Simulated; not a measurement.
Runs of the program on AlAs. It takes space group Fm-3m (No. 225, cubic). Conventional cell: a = 5.297 Å, b = 5.297 Å, c = 5.297 Å, α = 90.00°, β = 90.00°, γ = 90.00°. As (site symmetry m-3m) is surrounded by 6 Al at 2.65 Å. Al (site symmetry m-3m) has 6 As at 2.65 Å as nearest neighbours. Measurements of this composition are mostly on another form, of space group No. 216.

| task | level | cell | k mesh | smearing | atoms under strain | gap on the mesh (eV) | pressure (GPa) | relaxed volume (Å³/atom) |
| --- | --- | --- | --- | --- | --- | --- | --- | --- |
| single point | PBE | as given | 9 × 9 × 9 | gaussian 0.03 eV | - | none | 0.0 | - |
| phonons | LDA | as given | 7 × 7 × 7 | fermi-dirac 0.05 eV | - | none | - | - |
| relaxation of cell and atoms | BLYP+D4 | relaxed | 9 × 9 × 9 | fermi-dirac 0.05 eV | - | none | 0.0 | (a) |
| relaxation of cell and atoms | BLYP+D3(BJ) | relaxed | 9 × 9 × 9 | fermi-dirac 0.05 eV | - | none | 0.0 | 17.83 |
| phonons | PBE | as given | 7 × 7 × 7 | fermi-dirac 0.05 eV | - | none | - | - |
| elastic constants | LDA | as given | 7 × 7 × 7 | fermi-dirac 0.05 eV | relaxed | none | -4.0 | - |
| single point | PBE | as given | 9 × 9 × 9 | gaussian 0.029 eV | - | none | 0.0 | - |

Alike in all rows: potentials or basis built-in PAW; no spin polarisation; cutoff (eV) 420.

Question: Estimate the missing entries.

Answer: (a) 18.08.

Caveats: the PAW data sets come from PBE, with cores solved anew for the run's functional, which leaves a small shift of forces and pressure (some runs); the plane-wave basis is chosen anew once the cell has moved, so the energies of steps on either side of that aren't comparable (some runs); pairwise dispersion overbinds metals, which lowers pressure and volume (some runs); the cell is more than 3 GPa from zero pressure, which shifts response properties (some runs); elastic constants of metals need much finer meshes, so these are rough (some runs).

A k mesh can miss the band edges, and the runs leave out spin-orbit coupling on As.

A gap of «none» marks a metal or a gap under the smearing width.

Wall-clock times: PBE single point (2 runs, 2 atoms), 0.75 to 0.93 s each; LDA phonon run, 3.5 s; PBE phonon run, 3.6 s; BLYP+D3(BJ) cell relaxation (2 atoms), 3.8 s; LDA elastic-constant run (2 atoms), 3.8 s; BLYP+D4 cell relaxation (2 atoms), 4.2 s. They ran on 2 threads of Arm Neoverse V1. Launch command: `dft run input.yaml --threads 2 --pin off --max-ram 5632MiB --backend cpu --events-out ev --progress --plain --runs-dir out`. Each time covers all that its run computed. The hosts were shared with other jobs. The program was a development build.
